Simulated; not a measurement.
**How much do the gradients of LiTaO3 depend on the method?**

Cell: an entry of the Crystallography Open Database (COD) whose atoms were relaxed with PBE, the cell held.

Space group R3c:H (No. 161); a = 5.1533, c = 13.7806 Å, γ = 120.00°.

| site | Wyckoff | site symmetry | x | y | z |
| --- | --- | --- | --- | --- | --- |
| Li | 6a | 3. | 0.0000 | 0.0000 | 0.7129 |
| Ta | 6a | 3. | 0.0000 | 0.0000 | 0.9949 |
| O | 18b | 1 | 0.6770 | 0.7119 | 0.5922 |

One atom of each set is listed; the run and its k-mesh use a cell of 10 atoms with edges of 5.47, 5.47, 5.47 Å.

First run. Method: Kohn–Sham DFT, PBE, plane waves and PAW, scalar-relativistic, 420 eV cutoff, Γ-centred 7×7×7 k-points, Fermi–Dirac smearing 0.02 eV.

```tsv
site	V_zz (10²¹ V/m²)	η
Li	0.095	0.00
Ta	4.49	0.00
O	2.03	0.74
```

Second run. The same atoms and settings, except that the functional is PBEsol.

Question: Given the first result, estimate the second.

Answer: 

```json
{"site": "Li", "V_zz": "0.091", "η": "0.00", "change of V_zz": "0.00"}
{"site": "Ta", "V_zz": "4.51", "η": "0.00", "change of V_zz": "+0.02"}
{"site": "O", "V_zz": "1.92", "η": "0.79", "change of V_zz": "-0.11"}
```

The largest change of V_zz is on O, from 2.03 to 1.92. In per cent, |V_zz| changes by 0 on Ta, -6 on O (all sites that start above 0.5).

Without spin–orbit coupling the gradients at and beside Ta can be off by some per cent, at some sites by more.
For the first run: With these PAW files V_zz is typically within 2 to 3 % of all-electron values, but misses above 10 % occur on Li, Ta.

Of two timed runs behind this (inputs of 10 atoms), the shorter took 4.3 s of wall time and the longer 16 s, on 4 threads of Intel Xeon 6975P-C (Granite Rapids). Launch command: `dft run input.yaml --threads 4 --pin off --max-ram 8192MiB --backend cpu --events-out ev --progress --plain --runs-dir out`. The hosts were shared, and the program was a development build.
